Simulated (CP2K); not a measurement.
## TaS2 in CP2K: the effect of functional

The system is TaS2.

```
CELL_PARAMETERS angstrom
6.61529 0.00000 0.00000
5.77332 3.22968 0.00000
5.77332 1.50509 2.85754
ATOMIC_POSITIONS crystal
Ta 0.16675 0.16675 0.16675
S 0.41845 0.41845 0.41845
S 0.58181 0.58181 0.58181
```

Measurements of this composition are mostly on another form, of space group No. 194.

Alike in all runs:

| Item | Value |
| --- | --- |
| Program | CP2K 2026.2 |
| Potentials or basis | POTENTIAL_UZH Ta GTH-PBE-q13, S GTH-PBE-q6; TZVP-MOLOPT-PBE-GTH basis |
| Density cutoff | 9184 eV |
| k mesh | 9 × 9 × 9 |
| Occupations | fermi-dirac, width 0.05 eV |
| Spin | no spin polarisation |

**Question.** One run gave: pressure -2.2 GPa; largest force 0.03 eV/Å. Which functional did it use?
A. PBE
B. LDA
C. WC
D. BEEF-vdW
E. rev-vdW-DF2

**Answer.** C.

| functional | pressure (GPa) | largest force (eV/Å) |
| --- | --- | --- |
| PBE | 0.6 | 0.15 |
| LDA | -4.1 | 0.07 |
| PBEsol | -2.6 | 0.01 |
| rev-vdW-DF2 | -0.4 | 0.29 |
| WC | -2.2 | 0.03 |
| BEEF-vdW | 1.0 | 0.20 |
| r2SCAN | -0.4 | 0.03 |

Caveats: the basis of atomic orbitals isn't converged, which shifts pressures, moduli and gaps; the potentials were made for another functional, which shifts forces and pressure (some runs).

Wall times with 3 atoms in the input: LDA band structure, 95 s; WC single point, 98 s; PBEsol band structure, 99 s; PBE single point, 1.7 min; rev-vdW-DF2 single point, 1.7 min; BEEF-vdW single point, 1.8 min; r2SCAN band structure, 3.4 min. They ran on one thread of Arm Neoverse V2. This isn't a like-for-like benchmark. The hosts were shared with other jobs, which can slow a run.
